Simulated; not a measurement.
The system is HfPd.

```xyz
2
Lattice="3.3056 0.0000 0.0000 0.0000 3.3056 0.0000 0.0000 0.0000 3.3056" Properties=species:S:1:pos:R:3 pbc="T T T"
Hf    0.0000    0.0000    0.0000
Pd    1.6528    1.6528    1.6528
```

The cell comes from a database or a generator and needn't be the stable form of this composition.

Base run:

| Item | Value |
| --- | --- |
| Program | unnamed code |
| Functional | PBE |
| Potentials or basis | all-electron LAPW, scalar-relativistic |
| Cutoff | 255 eV (chosen from the basis error) |
| Basis error allowed | 0.001 eV/atom |
| k mesh | 8 × 8 × 8 |
| Occupations | fermi-dirac, width 0.05 eV |
| Spin | no spin polarisation |

Its results: pressure 3.9 GPa.

Question: The run is repeated on the same cell with these changes: functional from PBE to r2SCAN. What comes out?

Answer: Pressure 0.8 GPa.

Wall times with 2 atoms in the input: PBE band structure, 24 s; r2SCAN band structure, 27 s. They ran on one thread of Arm Neoverse V2. This isn't a like-for-like benchmark. The hosts were shared, so the times are rough. The program was a development build.
